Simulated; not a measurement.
**Th3P4, one structure, two calculations**

Cell: an entry of the Crystallography Open Database (COD), ions relaxed with PBE at fixed cell.

Space group I-43d (No. 220); a = 8.6170 Å.

```csv
site,Wyckoff,site symmetry,x,y,z
Th,12a,-4..,0.3750,0.0000,0.2500
P,16c,.3.,0.0791,0.0791,0.0791
```

One atom of each set is listed; the run and its k-mesh use a cell of 14 atoms with edges of 7.46, 7.46, 7.46 Å.

First run. Computed with an electronic-structure code: DFT, PBE, plane waves and PAW, scalar-relativistic, 420 eV cutoff, Γ-centred 5×5×5 k-points, Fermi–Dirac smearing 0.02 eV.

| site | V_zz (10²¹ V/m²) | η |
| --- | --- | --- |
| Th | 1.25 | 0.00 |
| P | -0.58 | 0.00 |

Second run. The same atoms and settings, except that the functional is r2SCAN and the cutoff is 500 eV.

(1) What does the second run give?

Answers

(1) 

```json
{"site": "Th", "V_zz": "1.00", "η": "0.00", "change of V_zz": "-0.25"}
{"site": "P", "V_zz": "-0.52", "η": "0.00", "change of V_zz": "+0.06"}
```

The largest change of V_zz is on Th, from 1.25 to 1.00. In per cent, |V_zz| changes by -20 on Th, -10 on P (all sites that start above 0.5).

Spin–orbit coupling is left out, which shifts gradients on Th by tens of per cent.
For the first run: With a gap of 0.3 eV on this mesh, small gradients can still move by 0.1 × 10²¹ V/m² or more as the k-mesh gets denser.
For the second run: With a gap of 0.5 eV on this mesh, small gradients can still move by 0.1 × 10²¹ V/m² or more as the k-mesh gets denser.

Of two timed runs behind this (inputs of 14 atoms), the shorter needed 91 s of wall time and the longer 1.9 min, on one thread of Arm Neoverse V1. Launch command: `dft run input.yaml --threads 1 --pin off --max-ram 3072MiB --backend cpu --events-out ev --progress --plain --runs-dir out`. The hosts were shared with other jobs. The program was a development build.
